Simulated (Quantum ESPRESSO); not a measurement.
Input of a Quantum ESPRESSO 7.5 run:

pw.in

```
&CONTROL
  calculation = 'scf'
  prefix = 'pwscf'
  outdir = './tmp'
  pseudo_dir = './pseudo'
  tprnfor = .true.
  tstress = .true.
  disk_io = 'nowf'
/
&SYSTEM
  ibrav = 0
  nat = 4
  ntyp = 2
  ecutwfc = 70
  nbnd = 26
  occupations = 'smearing'
  smearing = 'fd'
  degauss = 0.00367493
/
&ELECTRONS
  conv_thr = 8d-10
  electron_maxstep = 120
  mixing_beta = 0.5
/
ATOMIC_SPECIES
In   114.8180 In_ONCV_PBE-1.2.upf
As    74.9216 As_ONCV_PBE-1.2.upf
CELL_PARAMETERS angstrom
   4.3113997005    0.0000000000    0.0000000000
  -2.1556998503    3.7337816665    0.0000000000
   0.0000000000    0.0000000000    7.0887855800
ATOMIC_POSITIONS crystal
In     0.3333333333    0.6666666667    0.0005881400
In     0.6666666667    0.3333333333    0.5005881400
As     0.3333333333    0.6666666667    0.3749118600
As     0.6666666667    0.3333333333    0.8749118600
K_POINTS automatic
2 2 1 0 0 0
```

Potentials or basis: SG15 PBE 1.2.

Command:

```sh
$ OMP_NUM_THREADS=1 mpirun -n 2 pw.x -in pw.in > pw.out
```

**Question.** What does it give for the band gap on the k mesh?

**Answer.** None (metal or under the smearing width).

**Question.** What does it give for the pressure?

**Answer.** 6.5 GPa.

Forces in eV/Å, atoms in the order of the input:
```
In   0.000  0.000  0.376
In   0.000  0.000  0.376
As   0.000  0.000 -0.376
As   0.000  0.000 -0.376
```

Caveat: the k mesh is coarse (spacing up to 0.89 Å⁻¹), so the values aren't converged; this crystal is a semiconductor, whose small gap the functional closes, so the metal is an error of the method.

Timing: the PBE single point behind this (4 atoms in its input) took 8.6 s of wall time on 2 MPI ranks of Arm Neoverse N1. The host was shared with other jobs, which can slow a run.
